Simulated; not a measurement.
**ScCu: one input, then a changed one**

The cell is COD entry 1523972, as deposited and not checked against the literature; nothing was relaxed.

First run: DFT, PBE, all-electron LAPW, non-relativistic.

Command: `dft run input.yaml --threads 1 --pin off --max-ram 2048MiB --backend cpu --events-out ev --progress --plain --runs-dir out` The run took 15 s on 1 thread of Arm Neoverse V2, with other jobs on the host, peak memory 0.34 GiB.

```yaml
crystal:
  lattice:
    - [3.256, 0.0, 0.0]
    - [0.0, 3.256, 0.0]
    - [0.0, 0.0, 3.256]
  atoms:
    - { symbol: Sc, position: [0.5, 0.5, 0.5] }
    - { symbol: Cu, position: [0.0, 0.0, 0.0] }
kpoints:
  mp_grid: { grid: [11, 11, 11] }
  band_path:
    path:
      - [0.0, 0.0, 0.0]
      - [0.0, 0.5, 0.0]
      - [0.5, 0.5, 0.0]
      - [0.0, 0.0, 0.0]
      - [0.5, 0.5, 0.5]
      - [0.0, 0.5, 0.0]
      - [0.5, 0.5, 0.5]
      - [0.5, 0.5, 0.0]
    npoints: 5
scf:
  occupations: { method: fermi_dirac, width: 0.05 }
hamiltonian:
  xc: pbe
  pseudopotentials:
    kind: all_electron
    lapw: { basis_error: 0.0005 }
    relativity: none
output:
  forces: true
  stress: true
  eigenvalues: true
```

Result: converged; pressure 1.81 GPa; no gap on the k mesh; 11 SCF iterations.

A second input differs as follows:

```diff
@@ -22,4 +22,5 @@
 scf:
   occupations: { method: fermi_dirac, width: 0.05 }
+  max_iter: 3
 hamiltonian:
   xc: pbe
```

What is wrong with it, and what does the program do?

The fault is too few SCF iterations. The run did not converge (3 SCF iterations). The log ends:
```
k-points: 56 of 1331
Non-local potential: Sc, projectors of the file, none
Non-local potential: Cu, projectors of the file, none
Initial density: superposition of atomic densities (chi_scale 0.1, normalization cell, long waves kept (reshape's long-wave potential 0.00 eV rms))
Initial wavefunctions: plane waves of lowest kinetic energy (no species holds an atomic orbital)
Functional: x = pbe(κ = 0.804, μ = 0.2195149727645171), c = pbe(β = 0.06672455060314922)
iter 1 solved again at ethr=8.68e-3 eV; its pass at ethr=1.00e-1 eV (dr2=2.61e0 eV) is discarded
SCF iter   1: F=—  HF=-65336.680160 eV  |F-HF|=—  |Δ(HF+E_count)|=         —  Δρ=6.93e-2  dr2=2.61e0  ethr=8.68e-3  ⟨swp⟩=2.0  Hψ=7397  notcnv=0
preconditioner: auto → none  [metal: Δε(μ)=0.073 eV  Ē_g=3.599 eV  σ=0.050 eV  W_gap=0.35  n_scr=6 (ndim 8)  ℏωp=23.6 eV  f_vac=0.000  D(μ)=2.01/eV (n_scr^D=18)  sad-step TF]
SCF iter   2: F=—  HF=-65351.532747 eV  |F-HF|=—  |Δ(HF+E_count)|=    1.49e1  Δρ=7.10e-2  dr2=3.25e0  ethr=8.68e-3  ⟨swp⟩=3.0  Hψ=3905  notcnv=0
SCF iter   3: F=—  HF=-65339.121377 eV  |F-HF|=—  |Δ(HF+E_count)|=    1.24e1  Δρ=5.13e-2  dr2=1.77e0  ethr=8.68e-3  ⟨swp⟩=2.0  Hψ=3416  notcnv=0
Error: did not converge after 3 iterations: onsite_residual = 2.15e1 (threshold 1.00e-7), under the density mixer `msr1`, which `scf.mixing.algorithm: auto` chose by the deck's other keys (type `scf.mixing.algorithm: msr1` to keep it); raise `scf.max_iter`, which need not help a stalled SCF, or adjust the mixing (`scf.mixing`) or, under a smearing, its width (`scf.occupations.width`, in either direction: another width is another result); this SCF holds its density and magnetisation to the symmetry operations that it keeps, and cannot end on a state that breaks one of them: if the state sought breaks one, re-run with `crystal.symmetry.detect: false`, without `crystal.symmetry.time_reversal: true`, on a non-collinear deck whose state breaks time reversal, with `crystal.symmetry.time_reversal: false` beside it (there exact exchange or a DFT+U term alone can polarise the run; a magnetic state wants starting moments), where the deck allows it (that run may end on another state, and need not converge either) — the other mixer that `auto` picks from is left to try (`scf.mixing.algorithm: broyden`); it can need more iterations, either can converge an SCF that the other leaves open, and the two can end on different states; the input reference at `scf.mixing.algorithm` says more, and from which start to try it
```
